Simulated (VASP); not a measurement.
# CsI in VASP: reference runs

How does CsI come out in PBE? The cell is run as given.

Everything below comes from runs of VASP 6.6.1. Logs are shortened: lines on timing, memory, paths and dates and some standing lists are left out, and cuts for length are marked.

## Step 1: The cell of the first run

The cell holds a slab with vacuum, 10 atoms: a = 5.491 Å, b = 5.525 Å, c = 30.666 Å, α = 90.00°, β = 90.00°, γ = 90.00°.

## Step 2: Single point, PBE (the (0 1 0) slab of CsI, cut from the database cell, not relaxed)

INCAR reads:

```
SYSTEM = CsI
  PREC = Accurate
  ENCUT = 520
  EDIFF = 1E-7
  ISMEAR = -1
  SIGMA = 0.05
  LREAL = .FALSE.
  LASPH = .TRUE.
  NELM = 100
  ALGO = Normal
  ISIF = 2
  LWAVE = .FALSE.
  LCHARG = .FALSE.
  LDIPOL = .TRUE.
  IDIPOL = 3
  DIPOL = 0.5 0.5 0.500
  GGA = PE
  NBANDS = 51
```

KPOINTS reads:

```
regular mesh
0
G
  5 5 1
  0 0 0
```

POSCAR reads:

```
CsI
1.0
    5.4913686400      0.0000000000      0.0000000000
    0.0000000000      5.5254198900      0.0000000000
    0.0000000000      0.0000000000     30.6661066800
Cs I
5 5
Direct
    0.2418158700      0.5000000000      0.2445696833
    0.7581841300      0.0000000000      0.3722848417
    0.2418158700      0.5000000000      0.5000000000
    0.7581841300      0.0000000000      0.6277151583
    0.2418158700      0.5000000000      0.7554303167
    0.7376537500      0.0000000000      0.2445696833
    0.2623462500      0.5000000000      0.3722848417
    0.7376537500      0.0000000000      0.5000000000
    0.2623462500      0.5000000000      0.6277151583
    0.7376537500      0.0000000000      0.7554303167
```

Potentials or basis: VASP PAW PBE potentials, release 64 (Cs_sv, I).

Launch:

```
$ cat potpaw_PBE.64/Cs_sv/POTCAR potpaw_PBE.64/I/POTCAR > POTCAR
$ mpirun -np 1 vasp_std > vasp.out
```

OUTCAR:

```text
SYSTEM = CsI
   PREC = Accurate
   ENCUT = 520
   EDIFF = 1E-7
   ISMEAR = -1
   LREAL = .FALSE.
   LASPH = .TRUE.
   NELM = 100
   ISIF = 2
   GGA = PE

 ion  position               nearest neighbor table
   1  0.242  0.500  0.245-
   2  0.758  0.000  0.372-
   3  0.242  0.500  0.500-
   4  0.758  0.000  0.628-
   5  0.242  0.500  0.755-
   6  0.738  0.000  0.245-
   7  0.262  0.500  0.372-
   8  0.738  0.000  0.500-
   9  0.262  0.500  0.628-
  10  0.738  0.000  0.755-

  LATTYP: Found a simple orthorhombic cell.
 ALAT       =     5.4913686400
 B/A-ratio  =     1.0062008676
 C/A-ratio  =     5.5844196029

  Lattice vectors:

 A1 = (   5.4913686400,   0.0000000000,   0.0000000000)
 A2 = (   0.0000000000,   5.5254198900,   0.0000000000)
 A3 = (   0.0000000000,   0.0000000000,  30.6661066800)

Analysis of symmetry for initial positions (statically):
=====================================================================
 Subroutine PRICEL returns:
 Original cell was already a primitive cell.

 Routine SETGRP: Setting up the symmetry group for a
 simple orthorhombic supercell.

 Subroutine GETGRP returns: Found  4 space group operations
 (whereof  4 operations were pure point group operations)
 out of a pool of  8 trial point group operations.

The static configuration has the point symmetry C_2v.

Analysis of symmetry for dynamics (positions and initial velocities):
=====================================================================
 Subroutine PRICEL returns:
 Original cell was already a primitive cell.

 Routine SETGRP: Setting up the symmetry group for a
 simple orthorhombic supercell.

 Subroutine GETGRP returns: Found  4 space group operations
 (whereof  4 operations were pure point group operations)
 out of a pool of  8 trial point group operations.

The dynamic configuration has the point symmetry C_2v.

 Subroutine INISYM returns: Found  4 space group operations
 (whereof  4 operations are pure point group operations),
 and found     1 'primitive' translations

----------------------------------------------------------------------------------------

                                     Primitive cell

  volume of cell :     930.4746

  direct lattice vectors                    reciprocal lattice vectors
     5.491368640  0.000000000  0.000000000     0.182103965  0.000000000  0.000000000
     0.000000000  5.525419890  0.000000000     0.000000000  0.180981721  0.000000000
     0.000000000  0.000000000 30.666106680     0.000000000  0.000000000  0.032609291

  length of vectors
     5.491368640  5.525419890 30.666106680     0.182103965  0.180981721  0.032609291

  position of ions in fractional coordinates (direct lattice)
     0.241815870  0.500000000  0.244569683
     0.758184130  0.000000000  0.372284842
     0.241815870  0.500000000  0.500000000
     0.758184130  0.000000000  0.627715158
     0.241815870  0.500000000  0.755430317
     0.737653750  0.000000000  0.244569683
     0.262346250  0.500000000  0.372284842
     0.737653750  0.000000000  0.500000000
     0.262346250  0.500000000  0.627715158
     0.737653750  0.000000000  0.755430317

  ion indices of the primitive-cell ions
   primitive index   ion index
                 1           1
                 2           2
                 3           3
                 4           4
                 5           5
                 6           6
                 7           7
                 8           8
                 9           9
                10          10

----------------------------------------------------------------------------------------

 KPOINTS: regular mesh

Automatic generation of k-mesh.
 Grid dimensions read from file:
 generate k-points for:    5    5    1

 Generating k-lattice:

  Cartesian coordinates                     Fractional coordinates (reciprocal lattice)
     0.036420793  0.000000000  0.000000000     0.200000000  0.000000000  0.000000000
     0.000000000  0.036196344  0.000000000     0.000000000  0.200000000  0.000000000
     0.000000000  0.000000000  0.032609291     0.000000000  0.000000000  1.000000000

  Length of vectors
     0.036420793  0.036196344  0.032609291

  Shift w.r.t. Gamma in fractional coordinates (k-lattice)
     0.000000000  0.000000000  0.000000000

 Subroutine IBZKPT returns following result:
 ===========================================

 Found      9 irreducible k-points:

 Following reciprocal coordinates:
            Coordinates               Weight
  0.000000  0.000000  0.000000      1.000000
  0.200000  0.000000  0.000000      2.000000
  0.400000  0.000000  0.000000      2.000000
  0.000000  0.200000  0.000000      2.000000
  0.200000  0.200000  0.000000      4.000000
  0.400000  0.200000  0.000000      4.000000
  0.000000  0.400000  0.000000      2.000000
  0.200000  0.400000  0.000000      4.000000
  0.400000  0.400000  0.000000      4.000000
   k-points           NKPTS =      9   k-points in BZ     NKDIM =      9   number of bands    NBANDS=     51
   number of dos      NEDOS =    301   number of ions     NIONS =     10
   total plane-waves  NPLWV = 423360
   dimension x,y,z NGX =    42 NGY =   42 NGZ =  240
   dimension x,y,z NGXF=    84 NGYF=   84 NGZF=  480
   ions per type =               5   5
   NGX,Y,Z   is equivalent  to a cutoff of  12.72, 12.64, 13.01 a.u.
   NGXF,Y,Z  is equivalent  to a cutoff of  25.43, 25.27, 26.02 a.u.
 SYSTEM =  CsI
   PREC   = accura    normal or accurate (medium, high low for compatibility)
   ISTART =      0    job   : 0-new  1-cont  2-samecut
   ICHARG =      2    charge: 1-file 2-atom 10-const
   ISPIN  =      1    spin polarized calculation?
   LNONCOLLINEAR =      F non collinear calculations
   LSORBIT =      F    spin-orbit coupling
   LASPH  =      T    aspherical Exc in radial PAW
   ENCUT  =  520.0 eV  38.22 Ry    6.18 a.u.  10.21 10.27 57.02*2*pi/ulx,y,z
   NELM   =    100;   NELMIN=  2; NELMDL= -5     # of ELM steps
   EDIFF  = 0.1E-06   stopping-criterion for ELM
   LREAL  =      F    real-space projection
   EDIFFG = 0.1E-05   stopping-criterion for IOM
   NSW    =      0    number of steps for IOM
   IBRION =     -1    ionic relax: 0-MD 1-quasi-New 2-CG
   NFREE  =      0    steps in history (QN), initial steepest desc. (CG)
   ISIF   =      2    stress and relaxation
   ISYM   =      2    0-nonsym 1-usesym 2-fastsym
   POTIM  = 0.5000    time-step for ionic-motion
   TEBEG  =    0.0;   TEEND  =   0.0 temperature during run
   PSTRESS=    0.0 pullay stress
   NELECT =      80.0000    total number of electrons
   NUPDOWN=      -1.0000    fix difference up-down
   EMIN   =  10.00;   EMAX   =-10.00  energy-range for DOS
   EFERMI =   0.00;   METHOD = LEGACY
   ISMEAR =    -1;   SIGMA  =   0.05  broadening in eV -4-tet -1-fermi 0-gaus
   EFERMI_NEDOS =   21; number of points for ismear=-14 and -15
   IALGO  =     38    algorithm
   IMIX   =      4    mixing-type and parameters
     AMIX     =   0.40;   BMIX     =  1.00
     AMIX_MAG =   1.60;   BMIX_MAG =  1.00
  volume/ion in A,a.u.               =      93.05       627.92
  Fermi-wavevector in a.u.,A,eV,Ry     =   0.722553  1.365428  7.103377  0.522083
  Thomas-Fermi vector in A             =   1.812545
   LORBIT       =      0    0 simple, 1 ext, 2 COOP (PROOUT), +10 PAW based schemes
   GGA     = PE    functional components
[... 5 lines left out ...]
 non-spin polarized calculation
  energy-cutoff  :      520.00
  volume of cell :      930.47
 maximum number of plane-waves:     25089
 NGX is ok and might be reduce to    42
   NGX = 21   NGY = 21   NGZ =115

 number of electron      79.9999990 magnetization

 dipolmoment           0.000000      0.000000      0.000000 electrons x Angstroem

 Free energy of the ion-electron system (eV)
  ---------------------------------------------------
  ext. energy  EPLUGINS =         0.00000000
  ---------------------------------------------------
  free energy    TOTEN  =       -27.28117974 eV

  energy without entropy =      -27.28117974  energy(sigma->0) =      -27.28117974

 E-fermi :  -1.1996     XC(G=0):  -4.5759

 val. band max:       -2.3686653900   @ k =   0.0000   0.0000   0.0000
 cond. band min:       1.4991613355   @ k =   0.0000   0.0000   0.0000
 fundamental gap:      3.8678267255
 Fermi energy:        -1.1996377643

 k-point     1 :       0.0000    0.0000    0.0000
  band No.  band energies     occupation
      1     -22.6000      2.00000
      2     -22.6000      2.00000
      3     -22.3812      2.00000
      4     -22.3536      2.00000
      5     -22.3533      2.00000
      6     -12.6206      2.00000
[... 43 lines left out ...]
     50       3.0962      0.00000
     51       3.2808      0.00000

 k-point     2 :       0.2000    0.0000    0.0000
  band No.  band energies     occupation
      1     -22.5991      2.00000
      2     -22.5991      2.00000
      3     -22.3802      2.00000
      4     -22.3527      2.00000
      5     -22.3524      2.00000
      6     -12.6321      2.00000
[... 43 lines left out ...]
     50       3.3342      0.00000
     51       3.4224      0.00000

 k-point     3 :       0.4000    0.0000    0.0000
  band No.  band energies     occupation
      1     -22.5976      2.00000
      2     -22.5976      2.00000
      3     -22.3784      2.00000
      4     -22.3511      2.00000
      5     -22.3511      2.00000
      6     -12.6505      2.00000
[... 43 lines left out ...]
     50       3.6977      0.00000
     51       3.7719      0.00000

 k-point     4 :       0.0000    0.2000    0.0000
  band No.  band energies     occupation
      1     -22.5991      2.00000
      2     -22.5991      2.00000
      3     -22.3802      2.00000
      4     -22.3527      2.00000
      5     -22.3525      2.00000
      6     -12.6326      2.00000
[... 43 lines left out ...]
     50       3.3165      0.00000
     51       3.4109      0.00000

 k-point     5 :       0.2000    0.2000    0.0000
  band No.  band energies     occupation
      1     -22.5983      2.00000
      2     -22.5983      2.00000
      3     -22.3792      2.00000
      4     -22.3518      2.00000
      5     -22.3517      2.00000
      6     -12.6340      2.00000
[... 43 lines left out ...]
     50       3.3500      0.00000
     51       3.4474      0.00000

 k-point     6 :       0.4000    0.2000    0.0000
  band No.  band energies     occupation
      1     -22.5969      2.00000
      2     -22.5969      2.00000
      3     -22.3776      2.00000
      4     -22.3504      2.00000
      5     -22.3504      2.00000
      6     -12.6365      2.00000
[... 43 lines left out ...]
     50       3.6390      0.00000
     51       3.7373      0.00000

 k-point     7 :       0.0000    0.4000    0.0000
  band No.  band energies     occupation
      1     -22.5978      2.00000
      2     -22.5978      2.00000
      3     -22.3785      2.00000
      4     -22.3513      2.00000
      5     -22.3513      2.00000
      6     -12.6518      2.00000
[... 43 lines left out ...]
     50       3.6963      0.00000
     51       3.7660      0.00000

 k-point     8 :       0.2000    0.4000    0.0000
  band No.  band energies     occupation
      1     -22.5970      2.00000
      2     -22.5970      2.00000
      3     -22.3777      2.00000
      4     -22.3505      2.00000
      5     -22.3505      2.00000
      6     -12.6373      2.00000
[... 43 lines left out ...]
     50       3.6267      0.00000
     51       3.7292      0.00000

 k-point     9 :       0.4000    0.4000    0.0000
  band No.  band energies     occupation
      1     -22.5957      2.00000
      2     -22.5957      2.00000
      3     -22.3764      2.00000
      4     -22.3492      2.00000
      5     -22.3491      2.00000
      6     -12.6135      2.00000
[... 43 lines left out ...]
     50       3.7817      0.00000
     51       3.8855      0.00000

------------------------ aborting loop because EDIFF is reached ----------------------------------------

 vacuum level on the upper side and lower side of the slab       (xc-potential included)        -0.066        -0.066

  FORCE on cell =-STRESS in cart. coord.  units (eV):
  Direction    XX          YY          ZZ          XY          YZ          ZX
  --------------------------------------------------------------------------------------
  -------------------------------------------------------------------------------------
  Total        0.2351760      0.1318199      0.0792838      0.0000000      0.0000000      0.0000000
  in kB        0.4049478      0.2269797      0.1365182      0.0000000      0.0000000      0.0000000
  external PRESSURE =       0.2561486 kB  Pullay stress =       0.0000000 kB

 VOLUME and BASIS-vectors are now :
 -----------------------------------------------------------------------------
  energy-cutoff  :      520.00
  volume of cell :      930.47
      direct lattice vectors                 reciprocal lattice vectors
     5.491368640  0.000000000  0.000000000     0.182103965  0.000000000  0.000000000
     0.000000000  5.525419890  0.000000000     0.000000000  0.180981721  0.000000000
     0.000000000  0.000000000 30.666106680     0.000000000  0.000000000  0.032609291

 POSITION                                       TOTAL-FORCE (eV/Angst)
 -----------------------------------------------------------------------------------
      1.32790      2.76271      7.50000        -0.010225      0.000000      0.035957
      4.16347      0.00000     11.41653         0.006594      0.000000     -0.012829
      1.32790      2.76271     15.33305        -0.007356      0.000000      0.000000
      4.16347      0.00000     19.24958         0.006594      0.000000      0.012829
      1.32790      2.76271     23.16611        -0.010225      0.000000     -0.035957
      4.05073      0.00000      7.50000         0.023345      0.000000     -0.024823
      1.44064      2.76271     11.41653        -0.030042     -0.000000     -0.024015
      4.05073      0.00000     15.33305         0.028010      0.000000      0.000000
      1.44064      2.76271     19.24958        -0.030042     -0.000000      0.024015
      4.05073      0.00000     23.16611         0.023345      0.000000      0.024823
 -----------------------------------------------------------------------------------
    total drift:                                0.000277     -0.000000      0.000000

  FREE ENERGIE OF THE ION-ELECTRON SYSTEM (eV)
  ---------------------------------------------------
  free  energy   TOTEN  =       -27.2811797378 eV

  energy  without entropy=      -27.2811797377  energy(sigma->0) =      -27.28117974

 vacuum level on the upper side and lower side of the slab         2.944         2.944
```

It took 18 min on 1 thread of Intel Xeon Platinum 8488C (Sapphire Rapids), shared host; peak memory 0.97 GiB.

What came out:

| Quantity | Value |
| --- | --- |
| Free energy | -27.2812 eV |
| Largest force | 0.038 eV/Å |
| Band gap on the k mesh | 3.87 eV, direct |

Forces on the atoms (eV/Å):
```
Cs  -0.010  0.000  0.036
Cs   0.007  0.000 -0.013
Cs  -0.007  0.000  0.000
Cs   0.007  0.000  0.013
Cs  -0.010  0.000 -0.036
I    0.023  0.000 -0.025
I   -0.030  0.000 -0.024
I    0.028  0.000  0.000
I   -0.030  0.000  0.024
I    0.023  0.000  0.025
```

Levels at points of the mesh, in eV from the valence-band top:
```
           k point  band 37  band 38  band 39  band 40  band 41  band 42  band 43  band 44
(0.00, 0.00, 0.00)    -0.01    -0.01     0.00     0.00     3.87     4.08     4.47     4.48
```

Caveat: spin-orbit coupling is left out, which moves the levels of the heavy elements.
